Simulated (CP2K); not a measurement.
A run of CP2K 2026.2 is set up as follows.

Contents of hfte2_scf.inp:

```
&GLOBAL
  PROJECT hfte2_scf
  RUN_TYPE ENERGY_FORCE
  PRINT_LEVEL LOW
&END GLOBAL
&FORCE_EVAL
  METHOD QS
  STRESS_TENSOR ANALYTICAL
  &DFT
    BASIS_SET_FILE_NAME BASIS_MOLOPT_UZH
    POTENTIAL_FILE_NAME POTENTIAL_UZH
    &MGRID
      CUTOFF 500
      REL_CUTOFF 60
      NGRIDS 5
    &END MGRID
    &QS
      METHOD GPW
      EPS_DEFAULT 1.0E-9
    &END QS
    &KPOINTS
      SCHEME MONKHORST-PACK 8 8 4
      GAMMA_CENTERED T
      SYMMETRY T
      SYMMETRY_BACKEND SPGLIB
    &END KPOINTS
    &SCF
      SCF_GUESS ATOMIC
      EPS_SCF 1.0E-6
      MAX_SCF 100
      ADDED_MOS 15
      CHOLESKY OFF
      EPS_EIGVAL 1.0E-7
      &DIAGONALIZATION ON
        ALGORITHM STANDARD
      &END DIAGONALIZATION
      &MIXING ON
        METHOD BROYDEN_MIXING
        ALPHA 0.4
        BETA 1.5
        NBUFFER 8
      &END MIXING
      &SMEAR ON
        METHOD FERMI_DIRAC
        ELECTRONIC_TEMPERATURE 580.23
      &END SMEAR
    &END SCF
    &XC
      &XC_FUNCTIONAL
        &GGA_X_PBE
        &END GGA_X_PBE
        &GGA_C_PBE
        &END GGA_C_PBE
      &END XC_FUNCTIONAL
    &END XC
    &PRINT
      &KPOINTS ON
      &END KPOINTS
      &MULLIKEN ON
      &END MULLIKEN
      &MO ON
        ENERGIES T
        OCCUPATION_NUMBERS T
        &EACH
          QS_SCF 0
        &END EACH
        ADD_LAST NUMERIC
      &END MO
    &END PRINT
  &END DFT
  &SUBSYS
    &CELL
      A 3.9924001523 0.0000000000 0.0000000000
      B -1.9962000762 3.4575199540 0.0000000000
      C 0.0000000000 0.0000000000 7.0323627100
      PERIODIC XYZ
    &END CELL
    &COORD
      SCALED
      Hf  0.0000000000 0.0000000000 0.0000000000
      Te  0.6666666667 0.3333333333 0.7526993500
      Te  0.3333333333 0.6666666667 0.2473006500
    &END COORD
    &KIND Hf
      BASIS_SET TZVP-MOLOPT-PBE-GTH-q12
      POTENTIAL GTH-PBE-q12
    &END KIND
    &KIND Te
      BASIS_SET TZVP-MOLOPT-PBE-GTH-q6
      POTENTIAL GTH-PBE-q6
    &END KIND
    &PRINT
      &ATOMIC_COORDINATES ON
      &END ATOMIC_COORDINATES
      &CELL ON
      &END CELL
    &END PRINT
  &END SUBSYS
  &PRINT
    &FORCES ON
    &END FORCES
    &STRESS_TENSOR ON
    &END STRESS_TENSOR
  &END PRINT
&END FORCE_EVAL
```

Potentials or basis: POTENTIAL_UZH Hf GTH-PBE-q12, Te GTH-PBE-q6; TZVP-MOLOPT-PBE-GTH basis.

The run is started by

```sh
$ OMP_NUM_THREADS=1 cp2k.psmp -i hfte2_scf.inp -o hfte2_scf.out
```

Task: Estimate the band gap on the k mesh.

Result: None (metal or under the smearing width).

Task: Predict the largest force.

Result: 0.243 eV/Å.

Forces on the atoms (eV/Å):
```
Hf   0.000  0.000  0.000
Te   0.000  0.000 -0.243
Te   0.000  0.000  0.243
```

Caveat: the basis of atomic orbitals isn't converged, which shifts pressures, moduli and gaps. The run has no spin-orbit coupling, so splittings on Hf, Te are missing.

Cost: the PBE single point behind this (3 atoms in its input) took 20 s of wall time on one thread of Arm Neoverse V2. The host was shared with other jobs.
